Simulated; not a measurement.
## LuH3 polymorphs, one row open

Computed with DFT PBE, scalar-relativistic, plane waves, PAW. All cells share a 420 eV cutoff and Γ-centred k meshes spaced at most about 0.3 Å⁻¹ (about 0.25 or finer for metals, 2π included). No spin polarisation.

All energies are static (0 K, no zero-point motion). Rows are sorted by volume; energies count from the lowest form computed. Coordination counts H atoms around Lu (those within 1.25 times the shortest such distance or 1.15 times the sum of covalent radii, 1.27 where that leaves under three). The table shows 6 of 10 forms computed.

```csv
row,form,source,atoms,coordination,V (Å³/atom),gap on mesh (eV),ΔE (meV/atom)
1,Fmm2,invented,4,Lu 11,8.0,0.11,?
2,"A15 type, Pm-3n",invented,8,Lu 12,8.1,0.47,72
3,Pmmn,invented,8,Lu 12,8.1,0.59,67
4,Cmcm,invented,8,Lu 9,8.6,0,78
5,P-3c1,Materials Project,24,Lu 11,8.7,0.01,0
6,"ReO3 type, Pm-3m",invented,4,Lu 6,17.5,2.69,367
```

The cell of row 1:

```
Lu H
1.0
     0.00000    2.72425    2.50576
     2.34174    0.00000    2.50576
     2.34174    2.72425    0.00000
Lu H
1 3
Cartesian
  2.3417 2.7243 0.7559
  3.5126 4.0864 4.3892
  1.1709 1.3621 1.8834
  2.3417 2.7243 2.9636
```

Question: Estimate the missing energy, and say where the row ranks.

Answer: 97 meV/atom, which puts it above row 4 and below row 6. Counting H atoms around Lu, row 1 and the lowest form (row 5) both have Lu 11.

Materials Project cells can be hypothetical, and an observed structure of this formula, if there is one, may be missing.

Kohn–Sham gaps at this level usually fall short of measured ones. The zero gap of Cmcm may come from the functional, which often closes small gaps. With hydrogen, zero-point motion can shift such differences by 10 meV/atom or more. Cells relaxed within their symmetry can be saddle points. Some candidate types were left out of the draw beforehand, so a known form may be missing.
